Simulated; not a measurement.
**InBi: relaxation of cell and atoms with RPBE**

The system is InBi.

```
Bi In
1.0
     4.95890    0.00000    0.00000
     0.00000    4.95890    0.00000
     0.00000    0.00000    4.83960
Bi In
2 2
Direct
  0.50000 0.00000 0.60820
  0.00000 0.50000 0.39180
  0.50000 0.50000 0.00000
  0.00000 0.00000 0.00000
```

| Property | Result |
| --- | --- |
| Program | unnamed code |
| Task | relaxation of cell and atoms |
| Functional | RPBE |
| Potentials or basis | built-in PAW |
| Cutoff | 420 eV (not typed: the program's choice for these potentials) |
| k mesh | 6 × 6 × 6 |
| Occupations | fermi-dirac, width 0.05 eV |
| Spin | no spin polarisation |

* Relaxed volume: 32.49 Å³/atom
* Relaxed cell: a = 5.044 Å, b = 5.044 Å, c = 5.109 Å, α = 90.00°, β = 90.00°, γ = 90.00°
* Space group after relaxing (to 0.05 Å): P4/nmm (No. 129)
* Energy gained by relaxing: 25.7 meV/atom
* Ionic steps: 7
* Pressure after relaxing: 0.0 GPa

The path:
| step | energy change (eV) | largest force (eV/Å) | volume (Å³) |
| --- | --- | --- | --- |
| 1 | 0.0000 | 0.1876 | 119.01 |
| 2 | -0.0888 | 0.1327 | 130.76 |
| 3 | -0.0973 | 0.0523 | 129.16 |
| 4 | -0.0995 | 0.0350 | 129.53 |
| 5 | -0.1004 | 0.0034 | 129.81 |
| 6 | -0.1004 | 0.0004 | 129.96 |
| 7 | -0.1027 | 0.0003 | 129.96 |

Final structure:
```
Bi In
1.0
     5.04370    0.00000    0.00000
     0.00000    5.04370    0.00000
     0.00000    0.00000    5.10870
Bi In
2 2
Direct
  0.50000 0.00000 0.61884
  0.00000 0.50000 0.38116
  0.50000 0.50000 0.00000
  0.00000 0.00000 0.00000
```

It took 33 s on 2 threads of Arm Neoverse V1, on a shared host, peak memory 0.48 GiB.

Caveat: the plane-wave basis is chosen anew once the cell has moved, so the energies of steps on either side of that aren't comparable; the PAW data sets come from PBE, with cores solved anew for the run's functional, which leaves a small shift of forces and pressure. RPBE and its kin give volumes clearly too large for solids.
